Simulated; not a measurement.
**Energy, volume and coordination in Be2Re**

All numbers below come from an electronic-structure code, DFT PBE, scalar-relativistic, plane waves, PAW. Settings: cutoff 420 eV, Γ-centred meshes spaced at most about 0.3 Å⁻¹, and about 0.25 Å⁻¹ or finer for metals (2π included), Gaussian smearing. No spin polarisation.

These are static total energies at zero pressure. Rows are sorted by volume; energies count from the lowest form computed. Coordination counts all near atoms (those within 1.25 times the shortest distance at each site; a plus sign parts nearer from farther groups). The table shows 5 of 6 forms computed.

| row | form | source | atoms | coordination | V (Å³/atom) | gap on mesh (eV) | ΔE (meV/atom) |
| --- | --- | --- | --- | --- | --- | --- | --- |
| 1 | hexagonal Laves (C14) type, P6_3/mmc | Materials Project | 12 | Be 6+6, Re 16 | 9.9 | 0 | 0 |
| 2 | cubic Laves (C15) type, Fd-3m | invented | 6 | Be 6+6, Re 16 | 9.9 | 0 | 10 |
| 3 | P6/mmm | invented | 3 | Be 3+8, Re 14 | 10.4 | 0 | ? |
| 4 | MoSi2 (C11b) type, I4/mmm | invented | 3 | Be 4+9, Re 14 | 10.4 | 0 | 477 |
| 5 | R-3m | invented | 3 | Be 12, Re 12 | 11.5 | 0 | 582 |

The cell of row 3:

```yaml
crystal:
  lattice:
    - [3.71120, 0.00000, 0.00000]
    - [-1.85560, 3.21400, 0.00000]
    - [0.00000, 0.00000, 2.60628]
  atoms:
    - { symbol: Be, position: [0.33333, 0.66667, 0.50000] }
    - { symbol: Be, position: [0.66667, 0.33333, 0.50000] }
    - { symbol: Re, position: [0.00000, 0.00000, 0.00000] }
```

Question: How far above the lowest form does the open row lie?

Answer: 296 meV/atom, which puts it above row 2 and below row 4. Counting all near atoms, row 3 has Be 3+8, Re 14 and the lowest form (row 1) has Be 6+6, Re 16.

Materials Project cells can be hypothetical, and an observed structure of this formula, if there is one, may be missing.

These runs have no spin–orbit coupling, which can matter for Re. Cells relaxed within their symmetry can be saddle points. Some structure types and database cells were kept out of the candidates from the start, so a known form may be missing.
